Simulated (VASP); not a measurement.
Input of a VASP 6.6.1 run:

File POSCAR:

```
Fe2O3
1.0
    2.5190000000      1.4543453281      4.5906666667
   -2.5190000000      1.4543453281      4.5906666667
    0.0000000000     -2.9086906562      4.5906666667
Fe O
4 6
Direct
    0.3553000000      0.3553000000      0.3553000000
    0.1447000000      0.1447000000      0.1447000000
    0.6447000000      0.6447000000      0.6447000000
    0.8553000000      0.8553000000      0.8553000000
    0.5559000000      0.2500000000      0.9441000000
    0.2500000000      0.9441000000      0.5559000000
    0.9441000000      0.5559000000      0.2500000000
    0.4441000000      0.7500000000      0.0559000000
    0.7500000000      0.0559000000      0.4441000000
    0.0559000000      0.4441000000      0.7500000000
```

Contents of INCAR.step1:

```
  PREC = Accurate
  ENCUT = 520
  EDIFF = 1E-6
  ISMEAR = -1
  SIGMA = 0.05
  LREAL = F
  LASPH = T
  NELM = 120
  ALGO = Fast
  ISIF = 2
  LWAVE = F
  LCHARG = T
  ISPIN = 2
  MAGMOM = 3 3 3 3 0 0 0 0 0 0
  LORBIT = 11
  LMAXMIX = 4
  GGA = B5
  ALDAX = 1.0
  AGGAX = 1.0
  AGGAC = 1.0
  ALDAC = 0.0
```

Contents of KPOINTS.step1:

```
regular mesh
0
Gamma
  7 7 7
```

Contents of INCAR.step2:

```
  PREC = Accurate
  ENCUT = 520
  EDIFF = 1E-6
  ISMEAR = 0
  SIGMA = 0.05
  LREAL = F
  LASPH = T
  NELM = 120
  ALGO = Fast
  ISIF = 2
  LWAVE = F
  LCHARG = F
  ISPIN = 2
  MAGMOM = 3 3 3 3 0 0 0 0 0 0
  LORBIT = 11
  LMAXMIX = 4
  GGA = B5
  ALDAX = 1.0
  AGGAX = 1.0
  AGGAC = 1.0
  ALDAC = 0.0
  ICHARG = 11
```

File KPOINTS.step2:

```
path GLB1,BZGX,QFP1Z,LP
20
line-mode
reciprocal
 0.0000000000  0.0000000000  0.0000000000  G
 0.5000000000  0.0000000000  0.0000000000  L

 0.5000000000  0.0000000000  0.0000000000  L
 0.5000000000  0.2335768627 -0.2335768627  B1

 0.7664231373  0.5000000000  0.2335768627  B
 0.5000000000  0.5000000000  0.5000000000  Z

 0.5000000000  0.5000000000  0.5000000000  Z
 0.0000000000  0.0000000000  0.0000000000  G

 0.0000000000  0.0000000000  0.0000000000  G
 0.3667884314  0.0000000000 -0.3667884314  X

 0.6332115686  0.3667884314  0.0000000000  Q
 0.5000000000  0.5000000000  0.0000000000  F

 0.5000000000  0.5000000000  0.0000000000  F
 0.6332115686  0.6332115686  0.2335768627  P1

 0.6332115686  0.6332115686  0.2335768627  P1
 0.5000000000  0.5000000000  0.5000000000  Z

 0.5000000000  0.0000000000  0.0000000000  L
 0.7664231373  0.3667884314  0.3667884314  P
```

Potentials or basis: VASP PAW PBE potentials, release 64 (Fe, O).

Run with:

```sh
$ cat potpaw_PBE.64/Fe/POTCAR potpaw_PBE.64/O/POTCAR > POTCAR
$ cp INCAR.step1 INCAR
$ cp KPOINTS.step1 KPOINTS
$ mpirun -np 1 vasp_std > vasp.out
$ cp INCAR.step2 INCAR
$ cp KPOINTS.step2 KPOINTS
$ mpirun -np 1 vasp_std > vasp.out
```

(1) Predict the net moment.

(2) What does it give for the band gap along the path?

## Answers

(1) 8.60 μB per cell.

(2) none (metal or under the smearing width).

Caveat: semilocal functionals often make such compounds metallic where correlation or magnetic order opens a gap, which also shifts bond lengths.

The BLYP band structure behind this (10 atoms in its input) needed 21 min on one MPI rank of Intel Xeon 6975P-C (Granite Rapids). The host was shared, so the time is rough.
